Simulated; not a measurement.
# CrB2: the effect of target pressure

CrB2:

```
Cr B
1.0
     2.97000    0.00000    0.00000
    -1.48500    2.57210    0.00000
     0.00000    0.00000    3.07000
Cr B
1 2
Direct
  0.00000 0.00000 0.00000
  0.66667 0.33333 0.50000
  0.33333 0.66667 0.50000
```

Alike in all runs:

| Property | Result |
| --- | --- |
| Program | unnamed code |
| Task | relaxation of cell and atoms |
| Functional | PBEsol |
| Potentials or basis | all-electron LAPW, scalar-relativistic |
| Basis error allowed | 0.002 eV/atom |
| k mesh | 10 × 10 × 9 |
| Occupations | fermi-dirac, width 0.05 eV |
| Spin | collinear spin, ferromagnetic start |
| Starting moments | [3.0, 0.0, 0.0] μB |

Each run relaxes the cell or the atoms first.

| target pressure | relaxed volume (Å³/atom) | moment (μB) |
| --- | --- | --- |
| 0 GPa | 7.36 | 0.54 |
| 5 GPa | ? | ? |
| 10 GPa | 7.12 | 0.40 |
| 20 GPa | 6.91 | 0.27 |

Q: What does the run with target pressure 5 GPa give?

A: Relaxed volume 7.23 Å³/atom; moment 0.47 μB.

Worked out: A straight line through the other rows of the relaxed volume, of slope -0.0225 Å³/atom per GPa, gives 7.24 Å³/atom, against the run's 7.23. A straight line through the other rows of the moment, of slope -0.0135 μB per GPa, gives 0.47 μB, against the run's 0.47.

Caveats: a cell with one magnetic atom can't hold antiferromagnetic order, which such compounds often take (some runs); the starting moments weren't kept (some runs).

Time and hardware: 4 timed runs behind this (PBEsol cell relaxation; inputs of 3 atoms) took 27 to 35 s of wall time each, on 4 threads of Intel Xeon Platinum 8488C (Sapphire Rapids). Launch command: `dft run input.yaml --threads 4 --pin off --max-ram 12288MiB --backend cpu --events-out ev --progress --plain --runs-dir out`. The hosts were shared, so the times are rough. The program was a development build.
